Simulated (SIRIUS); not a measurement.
Runs of SIRIUS 7.12.0 on YSb. It takes space group Fm-3m (No. 225, cubic). The conventional cell has a = 6.190 Å, b = 6.190 Å, c = 6.190 Å, α = 90.00°, β = 90.00°, γ = 90.00°. Around Sb (site symmetry m-3m) lie 6 Y at 3.10 Å. Around Y (site symmetry m-3m) lie 6 Sb at 3.10 Å. 

```tsv
task	level	potentials or basis	cell	k mesh	energy tol	density tol	mixer	mixing beta	max scf	gap on the mesh (eV)	pressure (GPa)
single point	PBEsol	PseudoDojo 0.4.1 PBEsol standard (scalar relativistic)	as given	8 × 8 × 8	1e-08 Ha	1e-06	anderson	0.7	100	none	(a)
single point	PBEsol	PseudoDojo 0.4.1 PBEsol standard (scalar relativistic)	atoms moved at random, drawn with an rms of 0.05 Å	8 × 8 × 8	1e-08 Ha	1e-06	anderson	0.7	100	none	-2.1
single point	PBEsol	PseudoDojo 0.4.1 PBE standard (scalar relativistic)	as given	7 × 7 × 7	1e-08 Ha	1e-06	anderson	0.7	100	none	-2.1
single point	LDA	PseudoDojo 0.4.1 PBE standard (scalar relativistic)	as given	7 × 7 × 7	1e-08 Ha	1e-06	anderson	0.7	100	none	-3.8
```

Alike in all rows: no spin polarisation; cutoff (eV) 1102; smearing fermi-dirac 0.05 eV.

**Question.** Estimate the missing entries.

**Answer.** (a) -2.2.

Caveats: the potentials were made for another functional, which shifts forces and pressure (some runs).

A k mesh can miss the band edges, and the runs leave out spin-orbit coupling on Sb, Y.

A gap of «none» marks a metal or a gap under the smearing width.

The runs were made with more than one version of the program.

Wall times with 2 atoms in the input: LDA single point, 45 s on one thread; PBEsol single point (3 runs), 45 s to 3.8 min each on 1 to 4 threads. They ran on various Arm Neoverse and Intel Xeon processors. Each time covers all that its run computed. The hosts were shared, so the times are rough.
